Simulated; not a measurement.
Co₂N: do energies and stresses tell the same story?

These are results of DFT PBE, scalar-relativistic, plane waves, PAW, not measurements.

Plane waves to 420 eV, a k mesh through Γ of 8×8×12 on the computed 6-atom cell and Gaussian smearing (0.10 eV); no spin polarisation.

Relaxed cell: Pnnm, a = 4.286 Å, b = 4.538 Å, c = 2.826 Å, α = 90.00°, β = 90.00°, γ = 90.00°, 6 atoms in the primitive cell. Whether it is the stable form of this composition wasn't checked.

Energies at zero smearing and pressures from the stress tensor, at volumes with shape and atoms relaxed:
| V (Å³/atom) | E − E(first) (meV/atom) | P (GPa) |
| --- | --- | --- |
| 8.064 | 0.00 | 42.81 |
| 8.339 | -61.27 | 29.10 |
| 8.614 | -100.99 | 17.67 |
| 8.889 | -122.63 | 8.05 |
| 9.164 | -129.19 | 0.02 |
| 9.439 | -123.21 | -6.78 |
| 9.714 | -106.90 | -12.15 |
| 10.080 | -71.56 | -18.64 |

Question: Check P = −dE/dV between neighbouring volumes, and get the bulk modulus from the pressures alone.

Answer: With 1 eV/Å³ = 160.2 GPa:
```
middle V (Å³/atom)  −ΔE/ΔV (GPa) mean P (GPa)
             8.202        35.710        35.955
             8.477        23.146        23.382
             8.752        12.612        12.857
             9.026         3.823         4.035
             9.301        -3.488        -3.379
             9.576        -9.506        -9.468
             9.897       -15.444       -15.397
```

The two differ by 0.25 GPa at most. The mean of two end pressures misses the average over a step by about ΔV² P″/12, up to 0.18 GPa here; with that taken off 0.08 GPa remains, from the smearing term (the stress is the derivative of the free energy), the finite cutoff, the mesh or the relaxation's tolerance. Around V = 9.164 Å³/atom, the two neighbours give B = −V ΔP/ΔV = 9.164 × 14.83 / 0.550 = 247.1 GPa, against B0 = 243.4 GPa from the Birch–Murnaghan fit of the energies.

Spin polarisation was left out, and a magnetic state may lie lower.

A ferromagnetic start lost its moments in a first run, so spin was left out; other magnetic orders weren't tried.

Wall times with 6 atoms in the input, where recorded: PBE fixed-volume relaxation (7 runs), 98 s to 2.7 min each; PBE single point, 2.4 min; PBE cell relaxation, 2.6 min. They ran on one thread (processor not recorded). This isn't a like-for-like benchmark. The program was a development build.
